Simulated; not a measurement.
# Hf (Im-3m): a series of runs

The runs below take Hf through single point, equation of state, with LDA.

Everything below comes from runs of the program. Logs are shortened: lines on timing, memory, paths and dates and some standing lists are left out, and cuts for length are marked.

## (1) The structure

The structure is cubic, space group Im-3m (No. 229). The conventional cell has a = 3.610 Å, b = 3.610 Å, c = 3.610 Å, α = 90.00°, β = 90.00°, γ = 90.00°. Hf (site symmetry m-3m) has 8 Hf at 3.13 Å as nearest neighbours.

This isn't the form of Hf at room conditions, which is hcp.

## (2) Single point, LDA, 22.11 Å³/atom (volume scaled by 0.94)

Input file input.yaml:

```yaml
crystal:
  lattice:
    - [-1.7681529262, 1.7681529262, 1.7681529262]
    - [1.7681529262, -1.7681529262, 1.7681529262]
    - [1.7681529262, 1.7681529262, -1.7681529262]
  atoms:
    - { symbol: Hf, position: [0.0, 0.0, 0.0] }
kpoints:
  mp_grid: { grid: [10, 10, 10] }
scf:
  occupations: { method: fermi_dirac, width: 0.05 }
hamiltonian:
  xc: lda
  pseudopotentials: { kind: all_electron, lapw: { basis_error: 0.001 } }
output:
  forces: true
  stress: true
  eigenvalues: true
```

Potentials or basis: all-electron LAPW, scalar-relativistic.

The run is started by

```sh
$ dft run input.yaml --threads 1 --pin off --max-ram 3072MiB --backend cpu --events-out ev --progress --plain --runs-dir out
```

The log of the run:

```text
Warning: RAYON_NUM_THREADS=1 ignored (pool sized by the plan → 1); use --threads N
LAPW: plane waves up to 7.692 Å⁻¹, error target 1.0e-3 eV per atom; small_component_spin mean_spin; Hf in spheres of 1.531 Å, 36 of its electrons in bands, Dirac shells [] (how accurate: hamiltonian.pseudopotentials.lapw.basis_error, Limitations)
Engine: dft, x86_64-unknown-linux-gnu
Pseudopotentials: kind: all_electron
Pseudopotential: Hf, LAPW, valence charge 36, lapw/all_electron/scalar/gaussian/Hf, Koelling and Harmon's equation, gaussian nucleus
Functional definition: SPW92
  exchange = slater_x
  correlation = pw_c
Crystal: 1 atoms, lattice volume = 22.112 Å³
Basis set: ecut = 225.39947562696895 eV, 177 PW (Γ), exchange–correlation at level 2
Bands: 22, of which v1, the nominal top of the filled ones, is band 18 counted from 1 (17 counted from 0)
Symmetry: 48 space group operations
Space group: Im-3m (ITA 229), of the structure as read, at distance tolerance 2.8e-5 Å
k-points: 47 of 1000
Non-local potential: Hf, projectors of the file, none
Initial density: superposition of atomic densities (chi_scale 0.1, normalization cell)
Initial wavefunctions: plane waves of lowest kinetic energy (no species holds an atomic orbital)
Functional: x = slater, c = lda
iter 1 solved again at ethr=1.73e-4 eV; its pass at ethr=1.00e-1 eV (dr2=6.24e-2 eV) is discarded
SCF iter   1: F=—  HF=-410005.841465 eV  |F-HF|=—  |Δ(HF+E_count)|=         —  Δρ=1.81e-2  dr2=6.28e-2  ethr=1.73e-4  ⟨swp⟩=2.9  Hψ=6599  notcnv=0
preconditioner: auto → Kerker (q_TF=auto, 2.959 Å⁻¹)  [metal: Δε(μ)=0.010 eV  Ē_g=17.864 eV  σ=0.050 eV  W_gap=0.05  n_scr=12 (ndim 8)  ℏωp=38.7 eV  f_vac=0.000  D(μ)=1.60/eV (n_scr^D=18)]
SCF iter   2: F=—  HF=-410005.756569 eV  |F-HF|=—  |Δ(HF+E_count)|=   8.49e-2  Δρ=9.67e-3  dr2=2.07e-2  ethr=1.73e-4  ⟨swp⟩=2.0  Hψ=3290  notcnv=0
SCF iter   3: F=—  HF=-410005.741495 eV  |F-HF|=—  |Δ(HF+E_count)|=   1.51e-2  Δρ=7.44e-3  dr2=1.32e-2  ethr=5.76e-5  ⟨swp⟩=2.0  Hψ=3116  notcnv=0
SCF iter   4: F=—  HF=-410005.736584 eV  |F-HF|=—  |Δ(HF+E_count)|=   4.91e-3  Δρ=4.41e-3  dr2=5.27e-3  ethr=3.68e-5  ⟨swp⟩=2.0  Hψ=3115  notcnv=0
iter 5 solved again at ethr=1.18e-6 eV; its pass at ethr=1.46e-5 eV (dr2=4.25e-4 eV) is discarded
SCF iter   5: F=—  HF=-410005.736571 eV  |F-HF|=—  |Δ(HF+E_count)|=   1.23e-5  Δρ=1.17e-3  dr2=4.25e-4  ethr=1.18e-6  ⟨swp⟩=2.0  Hψ=5181  notcnv=0
SCF iter   6: F=—  HF=-410005.736593 eV  |F-HF|=—  |Δ(HF+E_count)|=   2.14e-5  Δρ=2.91e-4  dr2=1.59e-5  ethr=1.18e-6  ⟨swp⟩=2.0  Hψ=3117  notcnv=0
SCF iter   7: F=—  HF=-410005.736593 eV  |F-HF|=—  |Δ(HF+E_count)|=   3.65e-7  Δρ=5.08e-5  dr2=4.39e-7  ethr=4.40e-8  ⟨swp⟩=2.0  Hψ=3117  notcnv=0
SCF iter   8: F=-410005.736593 eV  HF=-410005.736593 eV  |F-HF|=5.82e-10  |Δ(HF+E_count)|=   2.83e-8  Δρ=8.41e-6  dr2=8.76e-9  ethr=1.22e-9  ⟨swp⟩=2.0  Hψ=3117  notcnv=0
SCF 1 converged in 8 iterations: F = -410005.736593 eV  dr2 = 8.76e-9
SCF converged after 8 iterations
Free energy (F): -410005.736593 eV
Harris-Foulkes:  -410005.736593 eV  (|F-HF|=5.82e-10)
Internal energy: -410005.723210 eV  (E = F + TS)
E sigma→0 (E₀):  -410005.729902 eV
Entropy (-TS):   -0.013383 eV (-13.383 meV/atom)
Fermi energy:    19.809792 eV
--- Per-component energies (eV) ---
  E_band       = -1764.199382
  E_kinetic    = 456083.985150
  E_xc         = -8168.638789
  E_electrostatic = -857921.069571  (all electrons and nuclei)
  E_smearing   = -0.013383  (= −TS)
  E_closure    = 0.000000  (closes the sum)
  E_atoms      = -409997.775957  (free atoms, spherical and without spin; not in F)
  Σ components = -410005.736593   (vs F -410005.736593, Δ=0.00e0)
  Basis errors (estimates in eV, not in F): energy 2.3e-4 per atom: plane waves 2.2e-4 (1.2e-4 summed), levels above the bands 4.7e-66, relativity 7.1e-9, radial functions 7.3e-6, core shells 3.6e-7; eigenvalues (radial functions only) 9.1e-7; not estimated: angular momenta, meshes, grids; target (lapw.basis_error) 1.0e-3; muffin-tin radii Hf 1.531 Å
--- Forces (eV/Å), atoms counted from 1 ---
  atom   1  Hf    -0.00000000     0.00000000    -0.00000000
  max |Σ_I F_I| component: 5.18e-31 eV/Å
--- Stress (GPa, compression-positive) ---
       -7.829921      -0.000000       0.000000
       -0.000000      -7.829921      -0.000000
        0.000000      -0.000000      -7.829921
  P = ⅓ Tr σ = -7.8299 GPa (-78.299 kbar)
--- Band table (eV; the first three rows and the last of 47) ---
  k-point 0: bands = ["-180.7606", "-180.7606", "-180.7589", "-180.7589", "-180.7589", "-41.6993", "-9.9536", "-9.9536", "-9.9536", "8.2890", "8.2890", "8.2890", "8.3636", "8.3636", "8.3636", "8.3966", "12.7616", "21.2435", "21.2435", "21.2435", "24.0681", "24.0681"]
  k-point 1: bands = ["-180.7606", "-180.7606", "-180.7589", "-180.7589", "-180.7589", "-41.6924", "-10.0412", "-9.9810", "-9.9539", "8.2914", "8.2943", "8.2944", "8.3586", "8.3616", "8.3618", "8.3900", "13.1333", "20.9954", "21.1368", "21.6163", "23.7135", "24.0716"]
  k-point 2: bands = ["-180.7606", "-180.7606", "-180.7589", "-180.7589", "-180.7589", "-41.6744", "-10.2647", "-10.0520", "-9.9549", "8.2963", "8.3081", "8.3085", "8.3467", "8.3507", "8.3583", "8.3796", "14.1399", "20.4191", "20.6461", "22.6977", "23.4613", "24.1414"]
  k-point 46: bands = ["-180.7606", "-180.7606", "-180.7589", "-180.7589", "-180.7589", "-41.5727", "-10.5563", "-10.5563", "-10.5563", "8.2721", "8.3212", "8.3212", "8.3212", "8.3734", "8.3734", "8.3734", "17.1769", "17.1769", "26.5760", "26.5760", "26.5760", "27.1757"]
```

It took 1.9 s on 1 thread of AMD EPYC 9R45 (Zen 5), shared host; peak memory 0.28 GiB.

Results:

```
Free energy            : -410005.7366 eV
Pressure               : -7.8 GPa
Band gap on the k mesh : none (metal or under the smearing width)
```

## (3) Single point, LDA, 22.58 Å³/atom (volume scaled by 0.96)

input.yaml: that of step 2 with these lines changed.

```diff
@@ -2,5 +2,5 @@
   lattice:
-    - [-1.7681529262, 1.7681529262, 1.7681529262]
-    - [1.7681529262, -1.7681529262, 1.7681529262]
-    - [1.7681529262, 1.7681529262, -1.7681529262]
+    - [-1.7806051177, 1.7806051177, 1.7806051177]
+    - [1.7806051177, -1.7806051177, 1.7806051177]
+    - [1.7806051177, 1.7806051177, -1.7806051177]
   atoms:
```

Potentials or basis: all-electron LAPW, scalar-relativistic.

The run is started by

```sh
$ dft run input.yaml --threads 1 --pin off --max-ram 3072MiB --backend cpu --events-out ev --progress --plain --runs-dir out
```

Wall time 1.8 s (1 thread of AMD EPYC 9R45 (Zen 5), shared host); peak memory 0.28 GiB.

The run converged. Its results:

* Free energy: -410005.7110 eV
* Pressure: -9.6 GPa
* Band gap on the k mesh: none (metal or under the smearing width)

## (4) Single point, LDA, 23.05 Å³/atom (volume scaled by 0.98)

input.yaml: that of step 3 with these lines changed.

```diff
@@ -2,5 +2,5 @@
   lattice:
-    - [-1.7806051177, 1.7806051177, 1.7806051177]
-    - [1.7806051177, -1.7806051177, 1.7806051177]
-    - [1.7806051177, 1.7806051177, -1.7806051177]
+    - [-1.792885541, 1.792885541, 1.792885541]
+    - [1.792885541, -1.792885541, 1.792885541]
+    - [1.792885541, 1.792885541, -1.792885541]
   atoms:
```

The run is started by

```sh
$ dft run input.yaml --threads 1 --pin off --max-ram 3072MiB --backend cpu --events-out ev --progress --plain --runs-dir out
```

Wall time 1.9 s (1 thread of AMD EPYC 9R45 (Zen 5), shared host); peak memory 0.28 GiB.

The run converged. Its results:

- Free energy: -410005.6804 eV
- Pressure: -11.2 GPa
- Band gap on the k mesh: none (metal or under the smearing width)

## (5) Single point, LDA, 23.52 Å³/atom

input.yaml: that of step 4 with these lines changed.

```diff
@@ -2,5 +2,5 @@
   lattice:
-    - [-1.792885541, 1.792885541, 1.792885541]
-    - [1.792885541, -1.792885541, 1.792885541]
-    - [1.792885541, 1.792885541, -1.792885541]
+    - [-1.805, 1.805, 1.805]
+    - [1.805, -1.805, 1.805]
+    - [1.805, 1.805, -1.805]
   atoms:
```

The run is started by

```sh
$ dft run input.yaml --threads 1 --pin off --max-ram 3072MiB --backend cpu --events-out ev --progress --plain --runs-dir out
```

Wall time 1.8 s (1 thread of AMD EPYC 9R45 (Zen 5), shared host); peak memory 0.28 GiB.

The run converged. Its results:

- Free energy: -410005.6455 eV
- Pressure: -12.6 GPa
- Band gap on the k mesh: none (metal or under the smearing width)

## (6) Single point, LDA, 23.99 Å³/atom (volume scaled by 1.02)

input.yaml: that of step 5 with these lines changed.

```diff
@@ -2,5 +2,5 @@
   lattice:
-    - [-1.805, 1.805, 1.805]
-    - [1.805, -1.805, 1.805]
-    - [1.805, 1.805, -1.805]
+    - [-1.8169539908, 1.8169539908, 1.8169539908]
+    - [1.8169539908, -1.8169539908, 1.8169539908]
+    - [1.8169539908, 1.8169539908, -1.8169539908]
   atoms:
```

Potentials or basis: all-electron LAPW, scalar-relativistic.

The run is started by

```sh
$ dft run input.yaml --threads 1 --pin off --max-ram 3072MiB --backend cpu --events-out ev --progress --plain --runs-dir out
```

Wall time 1.8 s (1 thread of AMD EPYC 9R45 (Zen 5), shared host); peak memory 0.28 GiB.

The run converged. Its results:

- Free energy: -410005.6065 eV
- Pressure: -13.9 GPa
- Band gap on the k mesh: none (metal or under the smearing width)

## (7) Single point, LDA, 24.46 Å³/atom (volume scaled by 1.04)

input.yaml: that of step 6 with these lines changed.

```diff
@@ -2,5 +2,5 @@
   lattice:
-    - [-1.8169539908, 1.8169539908, 1.8169539908]
-    - [1.8169539908, -1.8169539908, 1.8169539908]
-    - [1.8169539908, 1.8169539908, -1.8169539908]
+    - [-1.8287527239, 1.8287527239, 1.8287527239]
+    - [1.8287527239, -1.8287527239, 1.8287527239]
+    - [1.8287527239, 1.8287527239, -1.8287527239]
   atoms:
```

The run is started by

```sh
$ dft run input.yaml --threads 1 --pin off --max-ram 3072MiB --backend cpu --events-out ev --progress --plain --runs-dir out
```

Wall time 1.8 s (1 thread of AMD EPYC 9R45 (Zen 5), shared host); peak memory 0.28 GiB.

Results (log left out):

- Free energy: -410005.5638 eV
- Pressure: -15.1 GPa
- Band gap on the k mesh: none (metal or under the smearing width)

## (8) Single point, LDA, 24.93 Å³/atom (volume scaled by 1.06)

input.yaml: that of step 7 with these lines changed.

```diff
@@ -2,5 +2,5 @@
   lattice:
-    - [-1.8287527239, 1.8287527239, 1.8287527239]
-    - [1.8287527239, -1.8287527239, 1.8287527239]
-    - [1.8287527239, 1.8287527239, -1.8287527239]
+    - [-1.8404011445, 1.8404011445, 1.8404011445]
+    - [1.8404011445, -1.8404011445, 1.8404011445]
+    - [1.8404011445, 1.8404011445, -1.8404011445]
   atoms:
```

The run is started by

```sh
$ dft run input.yaml --threads 1 --pin off --max-ram 3072MiB --backend cpu --events-out ev --progress --plain --runs-dir out
```

Wall time 1.8 s (1 thread of AMD EPYC 9R45 (Zen 5), shared host); peak memory 0.28 GiB.

It converged, with:

| Property | Result |
| --- | --- |
| Free energy | -410005.5179 eV |
| Pressure | -16.1 GPa |
| Band gap on the k mesh | none (metal or under the smearing width) |

## (9) Equation of state, LDA

Potentials or basis: all-electron LAPW, scalar-relativistic.

No new run: the results of the series are fitted here.

What came out:

```yaml
Equilibrium_volume: "20.46 Å³/atom (rough: see the caveat)"
Bulk_modulus: 115 GPa (rough)
```

Energy against volume, from the lowest point:
```tsv
volume (Å³/atom)	energy (meV/atom)
22.112	0.00
22.582	25.62
23.052	56.14
23.523	91.12
23.993	130.14
24.464	172.78
24.934	218.69
```

Caveat: the minimum lies near or beyond the end of the volumes run. Spin-orbit coupling is left out, which matters for the levels of Hf.
